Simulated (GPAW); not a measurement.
The system is CsCaF3.

```
CELL_PARAMETERS angstrom
4.52053 0.00000 0.00000
0.00000 4.52053 0.00000
0.00000 0.00000 4.52053
ATOMIC_POSITIONS crystal
Cs 0.00000 0.00000 0.00000
Ca 0.50000 0.50000 0.50000
F 0.50000 0.50000 0.00000
F 0.50000 0.00000 0.50000
F 0.00000 0.50000 0.50000
```

The cell comes from a database or a generator and needn't be the stable form of this composition.

| Item | Value |
| --- | --- |
| Program | GPAW 26.7.0 |
| Task | single point |
| Functional | PBE |
| Potentials or basis | GPAW PAW data sets (gpaw-data 1.2.1) |
| Cutoff | 800 eV |
| Basis | pw |
| k mesh | 6 × 6 × 6 |
| Occupations | fermi-dirac, width 0.05 eV |
| Spin | no spin polarisation |

On this cell: pressure 1.2 GPa; largest force zero by symmetry; band gap on the k mesh 7.17 eV, indirect (least direct gap 7.20 eV).

The same run follows on a disturbed copy (atoms moved at random, drawn with an rms of 0.05 Å):

```
Cs Ca F
1.0
     4.52053    0.00000    0.00000
     0.00000    4.52053    0.00000
     0.00000    0.00000    4.52053
Cs Ca F
1 1 3
Direct
  0.99913 0.00893 0.99543
  0.48994 0.49081 0.50838
  0.49813 0.49782 0.99808
  0.50170 0.00470 0.49511
  0.00296 0.49128 0.50617
```

Problem. What does the disturbed cell give?

Solution. The energy moves by +7.5 meV/atom; pressure 1.5 GPa; largest force 0.688 eV/Å; band gap on the k mesh 7.17 eV, indirect (least direct gap 7.21 eV).

Forces in eV/Å, atoms in the order of the input:
```
Cs  -0.041 -0.126  0.081
Ca   0.402  0.441 -0.343
F   -0.001  0.027  0.262
F   -0.018 -0.401  0.028
F   -0.342  0.060 -0.027
```

Stress tensor (GPa, compression positive):
```
 1.54 -0.01  0.02
-0.01  1.52  0.00
 0.02  0.00  1.44
```

Caveats: spin-orbit coupling is left out, which moves the levels of the heavy elements.

A k mesh can miss the band edges.

Cost: of two timed runs behind this (PBE single point; inputs of 5 atoms), the shorter needed 55 s of wall time and the longer 5.2 min, on one thread of Arm Neoverse V2. The hosts were shared with other jobs, which can slow a run.
